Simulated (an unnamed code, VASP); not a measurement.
# Cross-check of C (diamond) between VASP and the unnamed code

Aim: how closely do two programs agree when they are given the same cell, functional and k mesh? The cell is taken from a series of runs on this material, whose earlier steps may have relaxed, scaled, displaced or heated it; both programs get it as it stands.

Method: plane waves, with VASP 6.6.1 beside it; PBE0, in the unnamed code.

**1. Set-up**

The structure is cubic, space group Fd-3m (No. 227). Conventional cell: a = 3.554 Å, b = 3.554 Å, c = 3.554 Å, α = 90.00°, β = 90.00°, γ = 90.00°. Nearest to C lie 4 C at 1.54 Å.

Structure file:

```cif
data_structure
_symmetry_space_group_name_H-M 'P 1'
_symmetry_Int_Tables_number 1
_cell_length_a 2.5129
_cell_length_b 2.5129
_cell_length_c 2.5129
_cell_angle_alpha 60.000
_cell_angle_beta 60.000
_cell_angle_gamma 60.000
_cell_volume 11.22
loop_
_atom_site_label
_atom_site_type_symbol
_atom_site_fract_x
_atom_site_fract_y
_atom_site_fract_z
_atom_site_occupancy
C1 C 0.00000 0.00000 0.00000 1
C2 C 0.25000 0.25000 0.25000 1
```

**2. The unnamed code: single point, PBE0**

The unnamed code runs on its PAW soft_1 files.

With cell and atoms fixed, the geometry can't cause a difference; cores, projectors, grids and the points listed under the comparison can.

File input.yaml:

```yaml
crystal:
  lattice:
    - [0.0, 1.7768961417, 1.7768961417]
    - [1.7768961417, 0.0, 1.7768961417]
    - [1.7768961417, 1.7768961417, 0.0]
  atoms:
    - { symbol: C, position: [0.0, 0.0, 0.0] }
    - { symbol: C, position: [0.25, 0.25, 0.25] }
basis:
  ecutwfc: 420
  xc_grid: 2
hamiltonian:
  xc: pbe0
  pseudopotentials: { kind: paw, paw: { folder: soft_1 } }
kpoints:
  mp_grid: { grid: [9, 9, 9] }
scf:
  occupations: { method: fermi_dirac, width: 0.01 }
  max_iter: 150
output:
  forces: true
  stress: true
checkpoint:
  write: "../C.pbe0.run"
  compress: false
  write_wavefunctions: false
  write_every: 100000
```

The run is started by

```console
> dft run input.yaml --threads 4 --pin off --max-ram 13189MiB --backend cpu --events-out ev --progress --plain --runs-dir out
```

Numbers of over 12 decimals in the logs are rounded to 6 here.

Output:

```text
Warning: output.stress: scf.convergence.dr2_threshold = 1e-7 eV (the SCF's general default) is looser than the 2e-10 eV advised for a printed stress (1e-10 eV for each atom of the cell: 2). What an SCF threshold leaves in a stress goes as its square root, and in the free energy as the threshold itself, and one threshold admits the most on a small cell: [figures from the program's tests cut] Set scf.convergence.dr2_threshold to 2e-10 eV or tighter. The threshold is an SCF's pass mark: one that does not reach it within its budget of iterations ends unconverged, or closes short of it on a stop that the run arms, and scf.convergence.dr2_threshold's page says what that costs each kind of run
Warning: output.stress: scf.exx.energy_threshold = 1e-6 eV is looser than the 2e-8 eV advised for a stress under a hybrid functional (1e-8 eV for each atom of the cell: 2). Every SCF of the exchange loop can meet its threshold on dr2 while the loop round them stops early: no threshold on dr2 bounds what that leaves in the stress. Set scf.exx.energy_threshold to 2e-8 eV or tighter. The threshold is the loop's pass mark: a loop that does not reach it within its budget of cycles ends unconverged, and scf.exx.energy_threshold's page has the law
Engine: dft, aarch64-unknown-linux-gnu
Pseudopotentials: kind: paw
Pseudopotential: C, paw, valence charge 4, recommended cutoff 420 eV (normal), soft_1/C.paw
Functional definition: PBE0
  parameter a = 0.25
  parameter kappa = 0.804
  parameter beta = 0.066725
  exchange = (1 - a)*pbe_x(kappa = kappa, mu = beta*pi^2/3) + a*exact_x
  correlation = pbe_c(beta = beta)
Crystal: 2 atoms, lattice volume = 11.221 Å³
Basis set: ecut = 420 eV, 229 PW (Γ), exchange–correlation on 36×36×36 points (8 copies of the dense FFT grid, shifted against one another)
Bands: 8, of which v1, the nominal top of the filled ones, is band 4 counted from 1 (3 counted from 0)
Symmetry: 48 space group operations
Space group: Fd-3m (ITA 227), of the structure as read, at distance tolerance 2.2e-5 Å
k-points: 35 of 729
Non-local potential: C, projectors of the file, l = 0: 2, l = 1: 2, l = 2: 1
PAW form: soft (Blöchl's): semilocal exchange-correlation on the pseudo side does not see the compensation charge
PAW frozen core: C, regenerated for the run's functional, and the local potential with it (the file was generated under x = pbe(κ = 0.804, μ = 0.219515), c = pbe(β = 0.066725))
PAW one-centre angular grid: C, 110 points (default); XC on 64 Gauss nodes
Initial density: superposition of atomic densities (chi_scale 0.1, normalization cell)
Initial wavefunctions: pseudopotential atomic-orbital guess
Functional: x = pbe(κ = 0.804, μ = 0.219515), c = pbe(β = 0.066725), warm-up for x = 0.75 pbe(κ = 0.804, μ = 0.219515) + 0.25 exact, c = pbe(β = 0.066725)
SCF iter   1: F=—  HF=-502.179480 eV  |F-HF|=—  |Δ(HF+E_count)|=         —  Δρ=1.41e-1  dr2=1.58e0  ethr=1.00e-1  ⟨swp⟩=3.8  Hψ=884  notcnv=0
preconditioner: auto → none  [insulator: Δε(μ)=4.839 eV  Ē_g=19.784 eV  σ=0.010 eV  W_gap=1.00  n_scr=0 (ndim 8)  ℏωp=31.4 eV  f_vac=0.000  D(μ)=0.00/eV (n_scr^D=0)]
SCF iter   2: F=—  HF=-501.685852 eV  |F-HF|=—  |Δ(HF+E_count)|=   4.94e-1  Δρ=6.17e-2  dr2=2.84e-1  ethr=1.98e-2  ⟨swp⟩=2.3  Hψ=572  notcnv=0
iter 3 solved again at ethr=8.63e-6 eV; its pass at ethr=3.55e-3 eV (dr2=6.90e-4 eV) is discarded
SCF iter   3: F=-501.610574 eV  HF=-501.609787 eV  |F-HF|=7.87e-4  |Δ(HF+E_count)|=   7.61e-2  Δρ=3.97e-3  dr2=6.24e-4  ethr=8.63e-6  ⟨swp⟩=3.0  Hψ=1442  notcnv=0
eigensolver tolerance schedule: the retry pair's looser diagonalisation over-reported the residual by 0.11 of it (diagonalisation noise at 0.11 of the residual, at the tolerance the schedule requests for it); recorded, not acted on — ethr = c·dr2/N_el stays at c = 1.0e-1
SCF 1 stopped early in 3 iterations: F = -501.610574 eV  dr2 = 6.24e-4
  greatest PAW one-centre occupation: 0.648 electrons in one spin orbital (limit 2), on the C atom at site 1 (counted from 0), in its partial waves of l = 0
Initial density: handed on by an earlier stage of this run
Initial wavefunctions: those handed on with the density
Functional: x = 0.75 pbe(κ = 0.804, μ = 0.219515) + 0.25 exact, c = pbe(β = 0.066725)
Frozen-core exchange: fock
SCF iter   1: F=—  HF=-501.878107 eV  |F-HF|=—  |Δ(HF+E_count)|=         —  Δρ=1.29e-2  dr2=7.03e-3  ethr=7.80e-5  ⟨swp⟩=4.6  Hψ=1109  notcnv=0
preconditioner: auto → none  [insulator: Δε(μ)=6.018 eV  Ē_g=23.175 eV  σ=0.010 eV  W_gap=1.00  n_scr=0 (ndim 8)  ℏωp=31.4 eV  f_vac=0.000  D(μ)=0.00/eV (n_scr^D=0)]
SCF iter   2: F=—  HF=-501.876079 eV  |F-HF|=—  |Δ(HF+E_count)|=   2.03e-3  Δρ=5.93e-3  dr2=1.39e-3  ethr=7.80e-5  ⟨swp⟩=2.7  Hψ=586  notcnv=0
SCF iter   3: F=—  HF=-501.878253 eV  |F-HF|=—  |Δ(HF+E_count)|=   2.17e-3  Δρ=1.14e-3  dr2=5.17e-5  ethr=1.54e-5  ⟨swp⟩=3.3  Hψ=652  notcnv=0  defer=1
SCF iter   4: F=—  HF=-501.878244 eV  |F-HF|=—  |Δ(HF+E_count)|=   9.61e-6  Δρ=9.10e-5  dr2=3.20e-6  ethr=5.60e-7  ⟨swp⟩=2.9  Hψ=541  notcnv=0
SCF iter   5: F=-501.878267 eV  HF=-501.878267 eV  |F-HF|=2.39e-7  |Δ(HF+E_count)|=   2.32e-5  Δρ=8.71e-5  dr2=5.55e-7  ethr=3.47e-9  ⟨swp⟩=4.0  Hψ=723  notcnv=0
SCF 2 stopped early in 5 iterations: F = -501.878267 eV  dr2 = 5.55e-7
  greatest PAW one-centre occupation: 0.651 electrons in one spin orbital (limit 2), on the C atom at site 1 (counted from 0), in its partial waves of l = 0
hybrid outer 1: dexx = +2.637e-3 eV, tail = 1.20e-5 eV
Frozen-core exchange: fock
SCF iter   1: F=—  HF=-501.878291 eV  |F-HF|=—  |Δ(HF+E_count)|=         —  Δρ=8.13e-5  dr2=3.04e-7  ethr=7.49e-7  ⟨swp⟩=2.8  Hψ=624  notcnv=0
preconditioner: auto → none  [insulator: Δε(μ)=6.097 eV  Ē_g=23.183 eV  σ=0.010 eV  W_gap=1.00  n_scr=0 (ndim 8)  ℏωp=31.4 eV  f_vac=0.000  D(μ)=0.00/eV (n_scr^D=0)]
SCF iter   2: F=-501.878291 eV  HF=-501.878291 eV  |F-HF|=4.47e-9  |Δ(HF+E_count)|=   8.79e-8  Δρ=1.95e-5  dr2=9.51e-9  ethr=3.55e-9  ⟨swp⟩=3.0  Hψ=515  notcnv=0
SCF 3 converged in 2 iterations: F = -501.878291 eV  dr2 = 9.51e-9
  Residual-converged pass: ⟨swp⟩=3.1  Hψ=562  notcnv=0  max |occ|·‖R‖ = 2.4e-6 eV (tolerance 2.4e-6 eV)  dr2=1.02e-8  dr2_onsite=2.64e-9  max |Δocc| = 0.0e0
hybrid outer 2: dexx = +2.106e-7 eV, tail = 2.97e-8 eV, Δε = 2.86e-3 eV (about 1.55e-4 eV left of the loop's levels)
hybrid SCF converged: 2 outer / 7 inner (+3 warm-up), last move |dexx| = 2.11e-7 eV, tail = 2.97e-8 eV
Stability not checked: this state was not tested for a lower state beside it, because the functional holds exact exchange (a hybrid, or Hartree-Fock), whose exchange loop this test does not read (fock_operator; see scf.lower_state_search)
Free energy (F): -501.878291 eV
Frozen-core exchange: fock
Harris-Foulkes:  -501.878291 eV  (|F-HF|=4.47e-9)
Internal energy: -501.878291 eV  (E = F + TS)
E sigma→0 (E₀):  -501.878291 eV
Fermi energy:    15.602954 eV
--- Per-component energies (eV) ---
  E_band       = 20.736256
  E_kinetic    = 180.272659
  E_local      = -108.118840  (includes V_loc(G=0)·N_el)
  E_nonlocal   = 44.876638
  E_hartree    = 26.039408
  E_xc         = -74.280547
  E_vxc        = -91.644694  (∫ρ·V_xc dr)
  E_exx        = -21.676217  (= α·E_x^exact, valence–valence)
  E_paw        = -199.727932  (= ΣΔE_a)
  E_vpaw       = -13.376435  (= ΣTr[D̂ρ^β])
  E_aug_tail   = 0.000043  (compensation charges beyond the density's cutoff)
  E_ewald      = -349.229109
  E_core_change = -0.034390  (= ΣΔE_core)
  E_smearing   = -0.000000  (= −TS)
  E_closure    = -0.000004  (closes the sum)
  Σ components = -501.878291   (vs F -501.878291, Δ=0.00e0)
--- Forces (eV/Å), atoms counted from 1 ---
  atom   1  C     -0.00000000     0.00000000     0.00000000
  atom   2  C     -0.00000000     0.00000000    -0.00000000
  max |Σ_I F_I| component: 1.19e-16 eV/Å
--- Stress (GPa, compression-positive) ---
       -3.393816      -0.000000      -0.000000
       -0.000000      -3.393816      -0.000000
       -0.000000      -0.000000      -3.393816
  P = ⅓ Tr σ = -3.3938 GPa (-33.938 kbar)
--- Band table (eV; the first three rows and the last of 35) ---
  k-point 0: bands = ["-11.1968", "12.5582", "12.5582", "12.5582", "20.2903", "20.2903"]
  k-point 1: bands = ["-10.8244", "10.3685", "11.9753", "11.9753", "21.0622", "21.0622"]
  k-point 2: bands = ["-9.7152", "6.2979", "10.8802", "10.8802", "22.4344", "22.4344"]
  k-point 34: bands = ["-2.1844", "0.2538", "3.0089", "4.4501", "24.8896", "24.9004"]
  guard bands above this table: 2 of the run's 8 bands. The solve was not asked for them (output.publish_guard_bands: true or output.eigenvalues: true publishes all)
```

Run time: 5.1 s. Hardware: 4 threads of Arm Neoverse V1, shared host; peak memory 0.62 GiB.

Reading the cycles: dr2 is the Hartree energy of the density residual (eV), the measure of convergence; HF is the Harris–Foulkes estimate of the energy, which meets the free energy F at convergence.

The run ends at a pressure of -3.39 GPa.

**3. VASP: single point, PBE0**

The same cell, functional, mesh and smearing now go to VASP, with its own data sets.

Lines of VASP's logs that name or quote its potential files are left out.

The run reads the wave functions of an earlier VASP run, which isn't shown here.

File INCAR:

```
SYSTEM = C
PREC = Accurate
ENCUT = 520
EDIFF = 1E-06
NELM = 100
ISMEAR = -1
SIGMA = 0.01
LREAL = .FALSE.
ALGO = Normal
LHFCALC = .TRUE.
AEXX = 0.25
GGA = PE
LASPH = .TRUE.
NBANDS = 10
PRECFOCK = Fast
LORBIT = 11
LWAVE = .FALSE.
LCHARG = .FALSE.
KPAR = 8
ISIF = 2
```

File POSCAR:

```
C
1.0
    0.0000000000      1.7768961417      1.7768961417
    1.7768961417      0.0000000000      1.7768961417
    1.7768961417      1.7768961417      0.0000000000
C
2
Direct
    0.0000000000      0.0000000000      0.0000000000
    0.2500000000      0.2500000000      0.2500000000
```

File KPOINTS:

```
Automatic mesh
0
Gamma
9 9 9
0 0 0
```

PAW data sets: C (PBE family, release 64).

The run is started by

```console
> mpirun -np 8 vasp_std
```

Output:

```text
[banner, memory and clock lines left out]
running    8 mpi-ranks, on    1 nodes
 distrk:  each k-point on    1 cores,    8 groups
 distr:  one band on    1 cores,    1 groups

 POSCAR found type information on POSCAR C
 POSCAR found :  1 types and       2 ions
|                                                                             |
|           W    W    AA    RRRRR   N    N  II  N    N   GGGG   !!!           |
|           W    W   A  A   R    R  NN   N  II  NN   N  G    G  !!!           |
|           W    W  A    A  R    R  N N  N  II  N N  N  G       !!!           |
|           W WW W  AAAAAA  RRRRR   N  N N  II  N  N N  G  GGG   !            |
|           WW  WW  A    A  R   R   N   NN  II  N   NN  G    G                |
|           W    W  A    A  R    R  N    N  II  N    N   GGGG   !!!           |
|                                                                             |
|     For optimal performance we recommend to set                             |
|       NCORE = 2 up to number-of-cores-per-socket                            |
|     NCORE specifies how many cores store one orbital (NPAR=cpu/NCORE).      |
|     This setting can greatly improve the performance of VASP for DFT.       |
|     The default, NCORE=1 might be grossly inefficient on modern             |
|     multi-core architectures or massively parallel machines. Do your        |
|     Unfortunately you need to use the default for GW and RPA                |
|     calculations (for HF NCORE is supported but not extensively tested      |
|     yet).                                                                   |
|                                                                             |

 LDA part: xc-table for (Slater+PW92), standard interpolation
 found WAVECAR, reading the header
 POSCAR, INCAR and KPOINTS ok, starting setup
 FFT: planning ... GRIDC
 FFT: planning ... GRID_SOFT
 FFT: planning ... GRID
 reading WAVECAR
 the WAVECAR file was read successfully
 initial charge from wavefunction
 entering main loop
       N       E                     dE             d eps       ncg     rms          rms(c)
DAV:   1    -0.221305922600E+02   -0.22131E+02   -0.28241E-01   732   0.413E+00    0.713E-01
DAV:   2    -0.221315313064E+02   -0.93905E-03   -0.19772E-03   776   0.345E-01    0.454E-01
DAV:   3    -0.221310126549E+02    0.51865E-03   -0.35807E-04   750   0.155E-01    0.247E-01
DAV:   4    -0.221308687133E+02    0.14394E-03   -0.10631E-04   716   0.890E-02    0.133E-01
DAV:   5    -0.221308288643E+02    0.39849E-04   -0.25656E-05   718   0.443E-02    0.720E-02
DAV:   6    -0.221308173086E+02    0.11556E-04   -0.60520E-06   752   0.221E-02    0.392E-02
DAV:   7    -0.221308138441E+02    0.34644E-05   -0.14968E-06   656   0.113E-02    0.215E-02
DAV:   8    -0.221308127910E+02    0.10532E-05   -0.38364E-07   356   0.595E-03    0.120E-02
DAV:   9    -0.221308124769E+02    0.31411E-06   -0.12645E-07   350   0.371E-03
   1 F= -.22130812E+02 E0= -.22130812E+02  d E =-.120106E-11
```

Parts of OUTCAR (step 3):

```text
ion  position               nearest neighbor table
   1  0.000  0.000  0.000-   2 1.54   2 1.54   2 1.54   2 1.54
   2  0.250  0.250  0.250-   1 1.54   1 1.54   1 1.54   1 1.54

  LATTYP: Found a face centered cubic cell.
 ALAT       =     3.5537922834

 Subroutine GETGRP returns: Found 48 space group operations
 (whereof 24 operations were pure point group operations)

The static configuration has the point symmetry T_d .
 The point group associated with its full space group is O_h .

 Found     35 irreducible k-points:

   k-points           NKPTS =     35   k-points in BZ     NKDIM =    729   number of bands    NBANDS=     10

   dimension x,y,z NGX =    20 NGY =   20 NGZ =   20
   dimension x,y,z NGXF=    40 NGYF=   40 NGZF=   40

   ENCUT  =  520.0 eV  38.22 Ry    6.18 a.u.   4.67  4.67  4.67*2*pi/ulx,y,z

   NELECT =       8.0000    total number of electrons

 k-points in reciprocal lattice and weights: Automatic mesh
   0.00000000  0.00000000  0.00000000       0.001
   0.11111111  0.00000000  0.00000000       0.011
   0.22222222  0.00000000  0.00000000       0.011
   0.33333333  0.00000000  0.00000000       0.011
   0.44444444  0.00000000  0.00000000       0.011
   0.11111111  0.11111111  0.00000000       0.008
   0.22222222  0.11111111  0.00000000       0.033
   0.33333333  0.11111111  0.00000000       0.033
   0.44444444  0.11111111  0.00000000       0.033
[...]
-0.33333333  0.44444444  0.11111111       0.033
  -0.33333333  0.44444444  0.22222222       0.033

  exchange ACFDT corr.  =         0.00000000  see jH, gK, PRB 81, 115126

 average (electrostatic) potential at core
       1 -41.0590       2 -41.0590

 E-fermi :   9.1073

 k-point     1 :       0.0000    0.0000    0.0000
  band No.  band energies     occupation
      1     -14.8483      2.00000
      2       8.8959      2.00000
      3       8.8959      2.00000
      4       8.8959      2.00000
      5      16.6358      0.00000
      6      16.6358      0.00000
      7      16.6358      0.00000
      8      25.2004      0.00000
      9      30.6780      0.00000
    ...

 k-point     2 :       0.1111    0.0000    0.0000
  band No.  band energies     occupation
      1     -14.4758      2.00000
      2       6.7102      2.00000
      3       8.3149      2.00000
      4       8.3149      2.00000
      5      17.4071      0.00000
      6      17.4071      0.00000
      7      17.7970      0.00000
      8      25.5034      0.00000
      9      31.2881      0.00000
    ...

 k-point     3 :       0.2222    0.0000    0.0000
  band No.  band energies     occupation
      1     -13.3668      2.00000
      2       2.6418      2.00000
      3       7.2237      2.00000
      4       7.2237      2.00000
      5      18.7779      0.00000
      6      18.7780      0.00000
      7      19.1597      0.00000
      8      26.2941      0.00000
      9      32.1889      0.00000
    ...

  Total       -0.1761821     -0.1761821     -0.1761821     -0.0000000     -0.0000000      0.0000000
  in kB      -25.1568447    -25.1568447    -25.1568447     -0.0000000     -0.0000000      0.0000000
  external PRESSURE =     -25.1568447 kB  Pullay stress =       0.0000000 kB

  energy-cutoff  :      520.00
  volume of cell :       11.22
      direct lattice vectors                 reciprocal lattice vectors
     0.000000000  1.776896142  1.776896142    -0.281389547  0.281389547  0.281389547
     1.776896142  0.000000000  1.776896142     0.281389547 -0.281389547  0.281389547
     1.776896142  1.776896142  0.000000000     0.281389547  0.281389547 -0.281389547

 POSITION                                       TOTAL-FORCE (eV/Angst)
 -----------------------------------------------------------------------------------
      0.00000      0.00000      0.00000         0.000000      0.000000      0.000000
      0.88845      0.88845      0.88845        -0.000000     -0.000000     -0.000000
 -----------------------------------------------------------------------------------
    total drift:                                0.000000     -0.000000      0.000000

  FREE ENERGIE OF THE ION-ELECTRON SYSTEM (eV)
  ---------------------------------------------------
  free  energy   TOTEN  =       -22.1308124769 eV

  energy  without entropy=      -22.1308124768  energy(sigma->0) =      -22.13081248

 total charge
# of ion       s       p       d       tot
------------------------------------------
    1        0.835   1.754   0.000   2.590
    2        0.835   1.754   0.000   2.590
--------------------------------------------------
tot          1.671   3.508   0.000   5.179

[... 3 further parts left out ...]
```

The run ends at a pressure of -2.52 GPa.

**4. Comparison**

Known differences besides the potentials themselves: exact exchange at q = 0 is treated differently, which shows on coarse meshes; VASP keeps PBE cores, the unnamed code makes them for the functional; the cutoff is 420 eV in the unnamed code and 520 eV in VASP; VASP takes a coarser grid for exact exchange (PRECFOCK = Fast). Total energies have different zeros and are not compared.

The two programs side by side:

```csv
quantity,unnamed code,VASP,difference
pressure (GPa),-3.39,-2.52,-0.88
gap on the k mesh (eV),6.097,6.098,-0.002
```

A gap on the mesh is an upper bound, since the band edges may lie between its points.

**5. Summary of results**

```
difference in gap on the k mesh (single point, PBE0) : -0.0016 eV
difference in pressure (single point, PBE0)          : -0.88 GPa
```

What this shows: The difference in pressure is -0.88 GPa (single point, PBE0), within the 1 GPa picked in this series as the mark of a large difference. Such differences can come from data sets, numerical settings and the points named under the comparisons, not from the functional's error against experiment.

[Lines on the potential files, build, host, timing and source positions are cut from VASP's logs without a mark.]

[Logs are printed without paths, hosts, clocks, repeated set-up lines and the standing remarks that a program may print on its own settings, such as how far it seeks lower states.]

[Hosts, paths, dates, database ids (printed as entryN), source tags and the programs' standing remarks are cut or masked in the printed files.]

[VASP runs that did not converge can be left out without a line of their own.]
